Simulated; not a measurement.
## NbIr$_{3}$: how the energy converges with the cutoff

NbIr$_{3}$, P1, a = 3.891 Å, b = 3.917 Å, c = 3.911 Å, α, β, γ = 90.9°, 89.9°, 89.4°. The program: PBE, PAW, cutoff varied, Γ-centred 8×8×8 mesh on 4 atoms, Gaussian smearing 0.10 eV; no spin polarisation. Single points at one geometry with displaced atoms, the cutoff alone changed; ΔE is the energy at zero smearing over the run at 600 eV. The runs up to 350 eV lie under the cutoff recommended for these PAW datasets.

| cutoff (eV) | ΔE (meV/atom) |
| --- | --- |
| 200 | 8269.30 |
| 250 | 1265.37 |
| 300 | 137.23 |
| 350 | 9.83 |
| 420 | ? |

Question: Assume ΔE falls exponentially with the cutoff, fit y = ln ΔE against x, the cutoff in eV, to the other rows, and predict the missing value.

Answer: y = 9.020, 7.143, 4.922, 2.285. Means x = 275.0, y = 5.8425; Σ(Δx)² = 12500, ΣΔxΔy = -560.6; the slope is their ratio. y = 18.18 − 0.04485 x, a factor of ten per 51 eV. At 420 eV this gives ΔE = 0.52 meV/atom. The run gave 2.42, a ratio of 0.21. Between neighbouring rows the decay runs from a factor of ten per 44 eV to one per 115 eV, so one exponential is only a rough guide. The fast fall gives way to a slow tail, so a fit to low cutoffs promises convergence too early.

Timing: 6 of the runs behind this (PBE single point; inputs of 4 atoms) needed 9.9 to 32 s of wall time each (median 14 s), on 2 threads (processor not recorded). The program was a development build.
